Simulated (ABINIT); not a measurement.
Runs of ABINIT 10.8.3 (patched build) on ScAs. It takes space group Fm-3m (No. 225, cubic). The conventional cell has a = 5.464 Å, b = 5.464 Å, c = 5.464 Å, α = 90.00°, β = 90.00°, γ = 90.00°. As (site symmetry m-3m) has 6 Sc at 2.73 Å as nearest neighbours. Sc (site symmetry m-3m) has 6 As at 2.73 Å as nearest neighbours. 

| task | level | potentials or basis | spin | k mesh | gap on the mesh (eV) | pressure (GPa) | V0 of scaled cells (Å³/atom) | B0 (GPa) |
| --- | --- | --- | --- | --- | --- | --- | --- | --- |
| single point | LDA | JTH PAW LDA v2.0 | off | 6 × 6 × 6 | none | -5.3 | - | - |
| equation of state | BLYP+D2 | JTH PAW PBE v2.0 | off | 8 × 8 × 8 | - | - | 20.32 | 87 |
| equation of state | revPBE+D3 | JTH PAW PBE v2.0 | off | 8 × 8 × 8 | - | - | 20.35 | 84 |
| band structure | RPBE | JTH PAW PBE v2.0 | off | 8 × 8 × 8 | none | (c) | - | - |
| band structure | BLYP | JTH PAW PBE v2.0 | SOC, no magnetisation | 8 × 8 × 8 | none | 4.7 | - | - |
| band structure | PBEsol | JTH PAW PBE v2.0 | off | 8 × 8 × 8 | none | -2.5 | - | - |
| equation of state | BLYP+D3(BJ) | JTH PAW PBE v2.0 | off | 8 × 8 × 8 | - | - | 19.57 | (a) |
| band structure | BP86 | JTH PAW PBE v2.0 | SOC, no magnetisation | 8 × 8 × 8 | none | 1.2 | - | - |
| equation of state | revPBE+D3(BJ) | JTH PAW PBE v2.0 | off | 8 × 8 × 8 | - | - | 19.44 | 96 |
| band structure | SOGGA | JTH PAW PBE v2.0 | off | 8 × 8 × 8 | none | -3.3 | - | - |
| equation of state | WC | JTH PAW PBE v2.0 | off | 8 × 8 × 8 | - | - | 19.89 | (b) |
| band structure | PBEsol | JTH PAW PBE v2.0 sp | SOC, no magnetisation | 8 × 8 × 8 | none | -2.4 | - | - |

Alike in all rows: cell as given; cutoff (eV) 408; smearing fermi-dirac 0.05 eV.

Estimate the missing entries.

(a) 95; (b) 93; (c) 3.3.

Caveats: the PAW data sets were made with another functional, which shifts forces and pressure a little (some runs); pressures at fixed basis lie under the slope of the energies (some runs); this set keeps more shells in the core, which shifts pressures and gaps (some runs).

A k mesh can miss the band edges, and rows without SOC leave out spin-orbit coupling on As.

A gap of «none» marks a metal or a gap under the smearing width.

The runs don't all hold the same shells in valence.

Runs at the PBE level aren't shown here.

Cost: 12 timed runs behind this (inputs of 2 atoms) needed 9.8 s to 5 min of wall time each (median 2.4 min), on one thread of Arm Neoverse N1 or Arm Neoverse V1. For example: LDA single point, 9.8 s; RPBE band structure, 92 s; revPBE+D3 equation of state, 2.4 min; PBEsol band structure with spin-orbit coupling, 2.5 min; BLYP+D3(BJ) equation of state, 2.8 min; BLYP band structure with spin-orbit coupling, 5 min. Launch command: `abinit run.abi > log 2>&1`. The times give a sense of scale, and aren't a controlled comparison. The hosts were shared with other jobs, which can slow a run.
